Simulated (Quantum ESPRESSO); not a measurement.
# Nd2O3 (P-3m1) in Quantum ESPRESSO: convergence with k mesh

Aim: find how far k mesh must go before the results for Nd2O3 settle, at PBEsol. This setting moves, with any that are tied to it; all else stays.

Program: Quantum ESPRESSO 7.5. These are calculated values, not measurements. Logs are shortened: lines on timing, memory, paths and dates and some standing lists are left out, and cuts for length are marked.

### Step 1. Starting point

The structure is trigonal, space group P-3m1 (No. 164). The conventional cell has a = 3.847 Å, b = 3.847 Å, c = 6.020 Å, α = 90.00°, β = 90.00°, γ = 120.00°. Nd (site symmetry 3m) is surrounded by 4 O at 2.31 to 2.39 Å. Around O (site symmetry -3m) lie 6 Nd at 2.68 Å. Around O (site symmetry 3m) lie 4 Nd at 2.31 to 2.39 Å.

The cell is a database's computed one.

### Step 2. With k mesh 1 × 1 × 1

Contents of pw.in:

```
&CONTROL
  calculation = 'scf'
  prefix = 'pwscf'
  outdir = './tmp'
  pseudo_dir = './pseudo'
  tprnfor = .true.
  tstress = .true.
  disk_io = 'nowf'
/
&SYSTEM
  ibrav = 0
  nat = 5
  ntyp = 2
  ecutwfc = 50
  ecutrho = 300
  nbnd = 35
  input_dft = 'pbesol'
  occupations = 'smearing'
  smearing = 'fd'
  degauss = 0.00367493
  nspin = 2
  starting_magnetization(1) = 0.2143
  starting_magnetization(2) = 0
/
&ELECTRONS
  conv_thr = 1d-09
  electron_maxstep = 120
  mixing_beta = 0.3
/
ATOMIC_SPECIES
Nd   144.2420 Nd.LDA_PW-JTH.UPF
O     15.9990 O.LDA_PW-JTH.UPF
CELL_PARAMETERS angstrom
   3.8471623259    0.0000000000    0.0000000000
  -1.9235811630    3.3317403067    0.0000000000
   0.0000000000    0.0000000000    6.0204154300
ATOMIC_POSITIONS crystal
Nd     0.3333333333    0.6666666667    0.2478600600
Nd     0.6666666667    0.3333333333    0.7521399400
O      0.0000000000    0.0000000000    0.0000000000
O      0.3333333333    0.6666666667    0.6451628400
O      0.6666666667    0.3333333333    0.3548371600
K_POINTS automatic
1 1 1 0 0 0
```

Potentials or basis: JTH 2.0 LDA.

The run is started by

```bash
$ OMP_NUM_THREADS=1 pw.x -in pw.in > pw.out
```

It took 2.4 min on 1 thread of Arm Neoverse V1, shared host; peak memory 0.5 GiB.

Results:

```
Free energy                                           : -16121.1214 eV
Pressure                                              : -20.9 GPa
Largest force                                         : 1.483 eV/Å
Net moment                                            : 6.00 μB per cell
Absolute moment                                       : 6.55 μB per cell
Site moments                                          : Nd +2.84; O -0.14, -0.07 μB
Valence electrons inside the program's atomic spheres : Nd 9.39; O 5.98, 6.14
```

### Step 3. With k mesh 2 × 2 × 1

pw.in: that of step 2 with these lines changed.

```diff
@@ -43,2 +43,2 @@
 K_POINTS automatic
-1 1 1 0 0 0
+2 2 1 0 0 0
```

Potentials or basis: JTH 2.0 LDA.

The run is started by

```bash
$ OMP_NUM_THREADS=1 pw.x -in pw.in > pw.out
```

It took 3.3 min on 1 thread of Arm Neoverse V1, shared host; peak memory 0.5 GiB.

Results:

- Free energy: -16118.2414 eV
- Pressure: -4.7 GPa
- Largest force: 0.328 eV/Å
- Band gap on the k mesh: none (metal or under the smearing width)
- Net moment: 6.00 μB per cell
- Absolute moment: 6.44 μB per cell
- Site moments: Nd +2.81; O -0.07 μB
- Valence electrons inside the program's atomic spheres: Nd 9.38; O 5.97, 6.16

### Step 4. With k mesh 2 × 2 × 2

pw.in: that of step 3 with these lines changed.

```diff
@@ -43,2 +43,2 @@
 K_POINTS automatic
-2 2 1 0 0 0
+2 2 2 0 0 0
```

The run is started by

```bash
$ OMP_NUM_THREADS=1 pw.x -in pw.in > pw.out
```

Run time: 3.8 min. Hardware: 1 thread of Arm Neoverse V1, shared host; peak memory 0.5 GiB.

What came out:

```
Free energy                                           : -16118.6465 eV
Pressure                                              : -6.4 GPa
Largest force                                         : 0.140 eV/Å
Band gap on the k mesh                                : none (metal or under the smearing width)
Net moment                                            : 6.00 μB per cell
Absolute moment                                       : 6.49 μB per cell
Site moments                                          : Nd +2.82; O -0.09, -0.07 μB
Valence electrons inside the program's atomic spheres : Nd 9.37; O 5.97, 6.15
```

### Step 5. With k mesh 3 × 3 × 2

pw.in: that of step 4 with these lines changed.

```diff
@@ -43,2 +43,2 @@
 K_POINTS automatic
-2 2 2 0 0 0
+3 3 2 0 0 0
```

The run is started by

```bash
$ OMP_NUM_THREADS=1 pw.x -in pw.in > pw.out
```

It took 4.4 min on 1 thread of Arm Neoverse V1, shared host; peak memory 0.51 GiB.

Results (log left out):

```yaml
Free_energy: -16118.8459 eV
Pressure: -7.3 GPa
Largest_force: 0.067 eV/Å
Band_gap_on_the_k_mesh: none (metal or under the smearing width)
Net_moment: 6.00 μB per cell
Absolute_moment: 6.45 μB per cell
Site_moments: Nd +2.82; O -0.08, -0.07 μB
Valence_electrons_inside_the_program's_atomic_spheres: Nd 9.37; O 5.97, 6.14
```

### Step 6. With k mesh 4 × 4 × 3

pw.in: that of step 5 with these lines changed.

```diff
@@ -43,2 +43,2 @@
 K_POINTS automatic
-3 3 2 0 0 0
+4 4 3 0 0 0
```

Potentials or basis: JTH 2.0 LDA.

The run is started by

```bash
$ OMP_NUM_THREADS=1 pw.x -in pw.in > pw.out
```

pw.out:

```text
This program is part of the open-source Quantum ESPRESSO suite
     for quantum simulation of materials; please cite
         "P. Giannozzi et al., J. Phys.:Condens. Matter 21 395502 (2009);
         "P. Giannozzi et al., J. Phys.:Condens. Matter 29 465901 (2017);
         "P. Giannozzi et al., J. Chem. Phys. 152 154105 (2020);
     in publications or presentations arising from this work. More details at

     file Nd.LDA_PW-JTH.UPF: wavefunction(s)  5S 6S 5P 0P 5D 0D 4F 0F renormalized
     file O.LDA_PW-JTH.UPF: wavefunction(s)  0S 2P 0P renormalized

     IMPORTANT: XC functional enforced from input :
     Exchange-correlation= PBESOL
                           (   1   4  10   8   0   0   0)
     Any further DFT definition will be discarded
     Please, verify this is what you really want

     Message from routine setup:
     using ibrav=0 with symmetry is DISCOURAGED, use correct ibrav instead

     G-vector sticks info
     --------------------
     sticks:   dense  smooth     PW     G-vecs:    dense   smooth      PW
     Sum        1099     733    211                45597    24927    3861

     Using Slab Decomposition

     bravais-lattice index     =            0
     lattice parameter (alat)  =       7.2701  a.u.
     unit-cell volume          =     520.7565 (a.u.)^3
     number of atoms/cell      =            5
     number of atomic types    =            2
     number of electrons       =        46.00
     number of Kohn-Sham states=           35
     kinetic-energy cutoff     =      50.0000  Ry
     charge density cutoff     =     300.0000  Ry
     scf convergence threshold =      1.0E-09
     mixing beta               =       0.3000
     number of iterations used =            8  plain     mixing
     Exchange-correlation= PBESOL
                           (   1   4  10   8   0   0   0)

     celldm(1)=   7.270083  celldm(2)=   0.000000  celldm(3)=   0.000000
     celldm(4)=   0.000000  celldm(5)=   0.000000  celldm(6)=   0.000000

     crystal axes: (cart. coord. in units of alat)
               a(1) = (   1.000000   0.000000   0.000000 )
               a(2) = (  -0.500000   0.866025   0.000000 )
               a(3) = (   0.000000   0.000000   1.564898 )

     reciprocal axes: (cart. coord. in units 2 pi/alat)
               b(1) = (  1.000000  0.577350 -0.000000 )
               b(2) = (  0.000000  1.154701  0.000000 )
               b(3) = (  0.000000 -0.000000  0.639019 )

     PseudoPot. # 1 for Nd read from file:
     Nd.LDA_PW-JTH.UPF
     Pseudo is Projector augmented-wave + core cor, Zval = 14.0
     Generated using ATOMPAW code
     Shape of augmentation charge: SINC**2
     Using radial grid of 1105 points,  8 beta functions with:
                l(1) =   0
                l(2) =   0
                l(3) =   1
                l(4) =   1
                l(5) =   2
                l(6) =   2
                l(7) =   3
                l(8) =   3
     Q(r) pseudized with 0 coefficients

     PseudoPot. # 2 for O  read from file:
[... 40 lines left out ...]
        k(    8) = (   0.2500000   0.4330127   0.2130065), wk =   0.2500000
        k(    9) = (   0.0000000   0.2886751  -0.2130065), wk =   0.1250000

     Dense  grid:    45597 G-vectors     FFT dimensions: (  45,  45,  64)

     Smooth grid:    24927 G-vectors     FFT dimensions: (  36,  36,  54)

     Generating pointlists ...
     new r_m :   0.2480 (alat units)  1.8027 (a.u.) for type    1
     new r_m :   0.2480 (alat units)  1.8027 (a.u.) for type    2

     Initial potential from superposition of free atoms

     starting charge      45.9896, renormalised to      46.0000
     Starting wfcs are   88 randomized atomic wfcs

     Self-consistent Calculation

     iteration #  1     ecut=    50.00 Ry     beta= 0.30
     Davidson diagonalization with overlap
     ethr =  1.00E-02,  avg # of iterations =  1.3

     total energy              =   -1184.12887121 Ry
     estimated scf accuracy    <       1.80439552 Ry
[... 304 lines left out ...]
     iteration # 32     ecut=    50.00 Ry     beta= 0.30
     Davidson diagonalization with overlap
     ethr =  5.17E-12,  avg # of iterations =  2.7

     Magnetic moment per site  (integrated on atomic sphere of radius R)
     atom   1 (R=0.248)  charge=  9.3728  magn=  2.8177
     atom   2 (R=0.248)  charge=  9.3728  magn=  2.8177
     atom   3 (R=0.248)  charge=  5.9670  magn= -0.0823
     atom   4 (R=0.248)  charge=  6.1405  magn= -0.0689
     atom   5 (R=0.248)  charge=  6.1405  magn= -0.0689

     End of self-consistent calculation

 ------ SPIN UP ------------

          k = 0.0000 0.0000 0.0000 (  3091 PWs)   bands (ev):

   -24.7571 -24.6237  -7.7944  -5.6674  -5.6674  -5.4973  -5.4973  -5.4955
    -5.3781  -5.2972  -3.2730   7.7540   7.7540   7.8073   7.8073   7.8691
     8.3270   9.7026   9.7026   9.9988  11.9353  11.9353  12.1707  12.2162
    12.2162  12.4860  12.4975  12.6480  12.6480  12.6523  12.6913  12.9415
    12.9415  12.9662  14.8859
[... 51 lines left out ...]
   -24.6303 -24.6076  -8.0438  -7.8702  -6.4678  -5.9370  -5.8533  -5.6425
    -4.1862  -3.2602  -3.1027   7.5071   7.8130   8.2266   8.3086   8.7542
     9.3377   9.5204   9.5890   9.8882  11.9483  12.0218  12.0731  12.1757
    12.3374  12.3715  12.4190  12.5183  12.6362  12.6535  12.7326  12.7639
    12.8503  12.8949  15.1160

          k = 0.0000 0.2887-0.2130 (  3110 PWs)   bands (ev):

   -24.6804 -24.6298  -7.8335  -7.2456  -6.3821  -5.7563  -5.6198  -5.6092
    -4.2511  -3.8762  -3.3778   7.4531   7.7734   7.8634   8.0623   8.3811
     8.7066   9.6376   9.7045   9.9777  11.9609  12.0101  12.0471  12.1008
    12.3492  12.4264  12.4365  12.5121  12.6400  12.6743  12.7712  12.8515
    12.8918  12.9502  15.3207

 ------ SPIN DOWN ----------

          k = 0.0000 0.0000 0.0000 (  3091 PWs)   bands (ev):

   -23.4022 -23.2474  -7.3738  -5.5478  -5.3116  -4.6348  -4.6348  -4.4444
    -4.4444  -4.3806  -2.8782   7.7853   7.7853   7.8667   7.8667   7.9288
     8.3517   9.7527   9.7527  10.0533  13.8690  14.1606  14.1606  14.2681
    14.3414  14.3916  14.3916  14.4745  14.4893  14.5913  14.5913  14.7860
    14.9864  14.9864  15.3077
[... 51 lines left out ...]
   -23.2539 -23.2272  -7.6815  -7.4965  -5.9106  -4.9555  -4.8708  -4.6306
    -3.8242  -2.7159  -2.5163   7.5727   7.9099   8.2721   8.3946   8.8189
     9.3684   9.5534   9.6662   9.9440  13.9226  14.0101  14.0783  14.1566
    14.2671  14.2782  14.3257  14.3564  14.5640  14.6075  14.7199  14.8178
    14.8989  14.9290  15.7594

          k = 0.0000 0.2887-0.2130 (  3110 PWs)   bands (ev):

   -23.3129 -23.2537  -7.4674  -6.8555  -5.8396  -4.7399  -4.6055  -4.5695
    -3.8581  -3.3955  -2.7813   7.5160   7.8184   7.9280   8.1245   8.4336
     8.7812   9.6818   9.7715   9.9977  13.8983  14.1414  14.1469  14.2136
    14.2183  14.2762  14.4240  14.4531  14.4891  14.6191  14.7360  14.8124
    14.8688  14.8931  15.9638

     the Fermi energy is    12.4197 ev

!    total energy              =   -1184.71310185 Ry
     total all-electron energy =     -1184.713102 Ry
     estimated scf accuracy    <          6.7E-10 Ry
     smearing contrib. (-TS)   =      -0.00795053 Ry
     internal energy E=F+TS    =   -1184.70515132 Ry

     The total energy is F=E-TS. E is the sum of the following terms:
     one-electron contribution =     -49.90943291 Ry
     hartree contribution      =      63.44182505 Ry
     xc contribution           =     -48.51763125 Ry
     ewald contribution        =    -276.93813444 Ry
     one-center paw contrib.   =    -872.78177777 Ry

     total magnetization       =     6.00 Bohr mag/cell
     absolute magnetization    =     6.45 Bohr mag/cell

     convergence has been achieved in  32 iterations

     Forces acting on atoms (cartesian axes, Ry/au):

     atom    1 type  1   force =     0.00000000    0.00000000   -0.00134416
     atom    2 type  1   force =     0.00000000    0.00000000    0.00134416
     atom    3 type  2   force =     0.00000000    0.00000000    0.00000000
     atom    4 type  2   force =     0.00000000    0.00000000    0.00205981
     atom    5 type  2   force =    -0.00000000    0.00000000   -0.00205981

     Total force =     0.003478     Total SCF correction =     0.000052

     Computing stress (Cartesian axis) and pressure

          total   stress  (Ry/bohr**3)                   (kbar)     P=      -72.71
  -0.00055953  -0.00000000   0.00000000          -82.31       -0.00        0.00
  -0.00000000  -0.00055953   0.00000000           -0.00      -82.31        0.00
  -0.00000000  -0.00000000  -0.00036383           -0.00       -0.00      -53.52

=------------------------------------------------------------------------------=
   JOB DONE.
=------------------------------------------------------------------------------=
```

Run time: 5.2 min. Hardware: 1 thread of Arm Neoverse V1, shared host; peak memory 0.53 GiB.

Results:

- Free energy: -16118.8429 eV
- Pressure: -7.3 GPa
- Largest force: 0.053 eV/Å
- Band gap on the k mesh: none (metal or under the smearing width)
- Net moment: 6.00 μB per cell
- Absolute moment: 6.45 μB per cell
- Site moments: Nd +2.82; O -0.08, -0.07 μB
- Valence electrons inside the program's atomic spheres: Nd 9.37; O 5.97, 6.14

### Step 7. With k mesh 5 × 5 × 4

pw.in: that of step 6 with these lines changed.

```diff
@@ -43,2 +43,2 @@
 K_POINTS automatic
-4 4 3 0 0 0
+5 5 4 0 0 0
```

The run is started by

```bash
$ OMP_NUM_THREADS=1 pw.x -in pw.in > pw.out
```

It took 6.3 min on 1 thread of Arm Neoverse V1, shared host.

The calculation hadn't finished when its time ran out.

### Step 8. With k mesh 6 × 6 × 4

pw.in: that of step 7 with these lines changed.

```diff
@@ -43,2 +43,2 @@
 K_POINTS automatic
-5 5 4 0 0 0
+6 6 4 0 0 0
```

The run is started by

```bash
$ OMP_NUM_THREADS=1 pw.x -in pw.in > pw.out
```

Run time: 6.3 min. Hardware: 1 thread of Arm Neoverse V1, shared host.

The calculation hadn't finished when its time ran out.

### Step 9. Summary

```tsv
k mesh	energy less the tightest run, at zero smearing (meV/atom)	pressure (GPa)	largest force (eV/Å)	absolute moment (μB)	SCF cycles	CPU time (s)	peak memory (GiB)
1 × 1 × 1	-456.90	-20.94	1.483	6.55	22	140	0.5
2 × 2 × 1	116.23	-4.73	0.328	6.44	29	200	0.5
2 × 2 × 2	39.03	-6.43	0.140	6.49	30	230	0.5
3 × 3 × 2	-0.94	-7.33	0.067	6.45	31	260	0.51
4 × 4 × 3	0.00	-7.27	0.053	6.45	32	310	0.53
5 × 5 × 4	timed out after 380 s	-	-	-	-	-	-
6 × 6 × 4	timed out after 380 s	-	-	-	-	-	-
```

Against the tightest run, the energy stays within 1 meV/atom from 3 × 3 × 2 on; the pressure stays within 0.1 GPa from 3 × 3 × 2 on; the absolute moment stays within 0.02 μB from 3 × 3 × 2 on. Not settled before the last step: the largest force (to 0.005 eV/Å). Meshes of other sizes hit other points, so gaps and Fermi surfaces needn't settle smoothly. The tightest run that finished is the yardstick and may itself not be fully converged.

Caveats: all runs use coarse meshes; the potentials were made for another functional, which shifts forces and pressure; the magnetic or orbital state may not be the lowest; spin-orbit coupling is left out, which moves the levels of the heavy elements; without U or exact exchange the f levels are misplaced, which can close gaps and shift moments and volumes.
